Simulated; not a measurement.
**CoSn2: the effect of fixed moment**

The system is CoSn2.

```xyz
6
Lattice="-3.1825 3.1825 2.7285 3.1825 -3.1825 2.7285 3.1825 3.1825 -2.7285" Properties=species:S:1:pos:R:3 pbc="T T T"
Sn    1.0057    2.1768    2.7285
Sn    2.1768   -1.0057    2.7285
Sn    2.1768    1.0057    0.0000
Sn    1.0057    4.1882    0.0000
Co    0.0000    0.0000    4.0927
Co    0.0000    0.0000    1.3642
```

Alike in all runs:

| Property | Result |
| --- | --- |
| Program | unnamed code |
| Task | single point |
| Functional | PBEsol |
| Potentials or basis | built-in PAW |
| Cutoff | 420 eV (not typed: the program's choice for these potentials) |
| k mesh | 6 × 6 × 6 |
| Occupations | fermi-dirac, width 0.05 eV |

Task: One run gave: energy over the lowest run 949.3 meV/atom; pressure 12.9 GPa; largest force 0.64 eV/Å. Which fixed moment did it use?
A. 8
B. 3
C. 6
D. 0
E. 4

Result: A.

```csv
fixed moment,spin,starting moments,energy over the lowest run (meV/atom),pressure (GPa),largest force (eV/Å)
0,"collinear spin, program default start",-,0.0,-4.1,0.85
1,"collinear spin, ferromagnetic start","[0.0, 0.0, 0.0, 0.0, 0.5, 0.5] μB",19.7,-3.5,0.85
2,"collinear spin, ferromagnetic start","[0.0, 0.0, 0.0, 0.0, 1.0, 1.0] μB",56.7,-2.0,0.81
3,"collinear spin, ferromagnetic start","[0.0, 0.0, 0.0, 0.0, 1.5, 1.5] μB",104.9,0.1,0.73
4,"collinear spin, ferromagnetic start","[0.0, 0.0, 0.0, 0.0, 2.0, 2.0] μB",185.6,2.6,0.63
5,"collinear spin, ferromagnetic start","[0.0, 0.0, 0.0, 0.0, 2.5, 2.5] μB",309.3,4.9,0.55
6,"collinear spin, ferromagnetic start","[0.0, 0.0, 0.0, 0.0, 3.0, 3.0] μB",483.1,7.6,0.59
8,"collinear spin, ferromagnetic start","[0.0, 0.0, 0.0, 0.0, 4.0, 4.0] μB",949.3,12.9,0.64
```

Caveats: the total moment is fixed, so each spin has its own Fermi level; the PAW data sets come from PBE, with cores solved anew for the run's functional, which leaves a small shift of forces and pressure; the thresholds are loose for stress.

Cost: 8 timed runs behind this (PBEsol single point; inputs of 6 atoms) needed 20 to 40 s of wall time each (median 29 s), on 2 threads of Arm Neoverse N1. Launch command: `dft run input.yaml --threads 2 --pin off --max-ram 5632MiB --backend cpu --events-out ev --progress --plain --runs-dir out`. The hosts were shared, so the times are rough. The program was a development build.
